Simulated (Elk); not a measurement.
## Compton profiles of ZnO (P6_3mc)

```xyz
4
Lattice="3.2493 0.0000 0.0000 -1.6247 2.8140 0.0000 0.0000 0.0000 5.2057" Properties=species:S:1:pos:R:3 pbc="T T T"
Zn    0.0000    1.8760    2.6029
Zn    1.6247    0.9380    0.0000
O     1.6247    0.9380    1.9730
O     0.0000    1.8760    4.5759
```

Unless marked otherwise, the numbers come from LDA, all-electron APW+lo in Elk 11.2.3 with local patches, scalar-relativistic. k mesh 8×8×6, Fermi-Dirac smearing of 0.027 eV, RKmax 7.5. Cell and positions are as listed in the database, not relaxed.

The momentum density of the 48 electrons in bands (cores left out) is summed up to 8 bohr⁻¹ and integrated over planes: J(p) = ∬ ρ(p) d²p⊥, in electrons a cell per bohr⁻¹, impulse approximation, no correlation correction.

Task: What are the directional profiles (Cartesian directions)?

Result: 

```
p (bohr⁻¹)    J[x]    J[y]    J[z]
      0.00  12.864  12.926  12.948
      0.25  12.698  12.629  12.568
      0.50  11.686  11.681  11.563
      0.75  10.201  10.162  10.189
      1.00   8.464   8.386   8.505
      1.25   6.781   6.898   7.014
      1.50   5.723   5.819   5.872
      1.75   4.939   4.936   4.895
      2.00   4.226   4.145   4.088
      2.25   3.484   3.470   3.422
      2.50   2.902   2.907   2.887
      2.75   2.439   2.439   2.441
      3.00   2.048   2.040   2.053
      3.25   1.681   1.688   1.712
      3.50   1.371   1.388   1.397
      3.75   1.127   1.133   1.126
      4.00   0.928   0.921   0.916
```

Task: How many electrons have |p| along the first direction under 4 bohr⁻¹, and how large is the anisotropy?

Result: Twice the area under J[x] is 43.33 (the cutoff trims the planes, and the coarse grid in p adds an error of a per cent or so) of 48; the rest lies at higher momentum, in the tails that orthogonality to the cores and any tightly bound shells give, or beyond the cutoff. Against J[x], the largest difference is J[z] − J[x] near p = 1.25, 0.232, or 1.8 % of J(0).

Known limits: this read-out of Elk was held against a second program or published values on a few crystals only; momentum cutoff trims the tails of tight shells.

The Elk run behind this (4 atoms in its input, one SCF iteration) took 1.9 min (wall time) on 2 threads of Intel Xeon 6975P-C (Granite Rapids). The command was `OMP_NUM_THREADS=2 elk`. The host was shared with other jobs, which can slow a run.
